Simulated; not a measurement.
# What settings do to one calculation: V started on an Al site in zincblende AlN, 32 atoms, charge +2

unnamed code (PAW, plane waves), atoms fixed. The base input:

```yaml
crystal:
  lattice:
    - [8.755444, 0.000000, 0.000000]
    - [0.000000, 8.755444, 0.000000]
    - [0.000000, 0.000000, 4.377722]
  atoms:
    - { symbol: Al, position: [0.005704, 0.000780, 0.995270] }
    - { symbol: Al, position: [0.999972, 0.503784, 0.999122] }
    - { symbol: Al, position: [0.513151, 0.997746, 0.007017] }
    - { symbol: Al, position: [0.259649, 0.247162, 0.017077] }
    - { symbol: Al, position: [0.246395, 0.750637, 0.990009] }
    - { symbol: Al, position: [0.751886, 0.251611, 0.008938] }
    - { symbol: Al, position: [0.754495, 0.753395, 0.001514] }
    - { symbol: Al, position: [0.247362, 0.998196, 0.494385] }
    - { symbol: Al, position: [0.253875, 0.497325, 0.484431] }
    - { symbol: Al, position: [0.742674, 0.000100, 0.495376] }
    - { symbol: Al, position: [0.743380, 0.504555, 0.503188] }
    - { symbol: Al, position: [0.002637, 0.250966, 0.504587] }
    - { symbol: Al, position: [0.003072, 0.755724, 0.508803] }
    - { symbol: Al, position: [0.493297, 0.252912, 0.513963] }
    - { symbol: Al, position: [0.510772, 0.755663, 0.499320] }
    - { symbol: V, position: [0.496469, 0.498214, 0.026170] }
    - { symbol: N, position: [0.120228, 0.121135, 0.259371] }
    - { symbol: N, position: [0.127569, 0.614716, 0.231465] }
    - { symbol: N, position: [0.624035, 0.120896, 0.245583] }
    - { symbol: N, position: [0.626787, 0.618204, 0.258623] }
    - { symbol: N, position: [0.369023, 0.377327, 0.240239] }
    - { symbol: N, position: [0.374153, 0.870281, 0.244987] }
    - { symbol: N, position: [0.878345, 0.369797, 0.251551] }
    - { symbol: N, position: [0.873646, 0.871057, 0.268010] }
    - { symbol: N, position: [0.378871, 0.128570, 0.749708] }
    - { symbol: N, position: [0.367973, 0.632939, 0.760813] }
    - { symbol: N, position: [0.867650, 0.123200, 0.753944] }
    - { symbol: N, position: [0.872171, 0.626731, 0.762740] }
    - { symbol: N, position: [0.122665, 0.372638, 0.754194] }
    - { symbol: N, position: [0.121655, 0.869235, 0.747841] }
    - { symbol: N, position: [0.624371, 0.376232, 0.758793] }
    - { symbol: N, position: [0.619617, 0.873962, 0.754101] }
kpoints:
  mp_grid: { grid: [2, 2, 2], shift: [0.5, 0.5, 0.5] }
hamiltonian:
  xc: pbesol
total_charge: 2
scf:
  occupations: { method: fermi_dirac, width: 0.01 }
output:
  forces: true
  eigenvalues: true
  populations: true
  charged_corrections: { epsilon: 8.5 }
```

Command:

```sh
dft run in.yaml --threads 7 --pin off --max-ram 13300MiB --runs-dir r --events-out ev --progress --plain
```

It converged in 7 iterations and 3.1 s of wall time on 7 threads of a Neoverse-V2 processor, on a host shared with other runs; peak host memory 1.1 GiB; largest force component 3.86 eV/Å. The cutoff was the default, 420 eV. The base isn't a converged reference: it has few k points, and its atoms are unrelaxed. Each run below changes the keys shown and caps the iterations.

```tsv
run	changed	ending	iterations	free energy less the base (meV per atom)	rms change of forces (eV/Å)	change of pressure (GPa)	wall time (s, shared host)
1	width 0.2 eV, ecutrho_ratio 6, max_iter 6	not converged	–	–	–	–	–
2	occupations gaussian, mixing algorithm anderson, max_iter 60	converged	11	0.0	0.000	–	2.8 CPU
3	mixing algorithm msr1, max_iter 80	converged	11	0.0	0.000	–	3 CPU
4	max_iter 80, total_charge 8	converged	13	other zero	0.940	–	3.2 CPU
5	ecutrho_ratio 3, occupations fixed, max_iter 80, total_charge 8	converged	26	other zero	0.940	–	4.7 CPU
6	dispersion d4, ecutwfc 800 eV, max_iter 60, k points the Γ point alone	converged	7	other zero	0.326	–	1.6 CPU
7	mixing beta 0.03, max_iter 80	converged	11	0.0	0.000	–	2.5 CPU
8	dispersion rvv10, width 1.0 eV, max_iter 50, total_charge 0	refused	–	–	–	–	–
```

«Other zero»: another functional, charge or dispersion term moves the zero of energy, so the difference says nothing of accuracy.

Which changes leave the result alone, and which of the same physical model moves the forces most?

The forces move by under 0.002 eV/Å in runs 2, 3, 7. Among the runs with the same functional, charge and dispersion term, none moves them by over 0.01 eV/Å.

Why did some runs give no result?

- run 1: did not converge after 6 iterations: dr2 = 8.21e-7 (threshold 1.00e-7), under the density mixer `msr1`, which `scf.mixing.algorithm: auto` chose by the deck's other keys (type `scf.mixing.algorithm: msr1` to keep it);
- run 8: inconsistent input (hamiltonian.dispersion, hamiltonian.xc): `dispersion: rvv10` has no transferable b for PBE exchange — Sabatini et al. (2013) fitted b=6.3 to rPW86, and the PBE refits of Peng & Perdew (2017) are task-dependent (b=6.6 S22 / b=10.0 layered). …
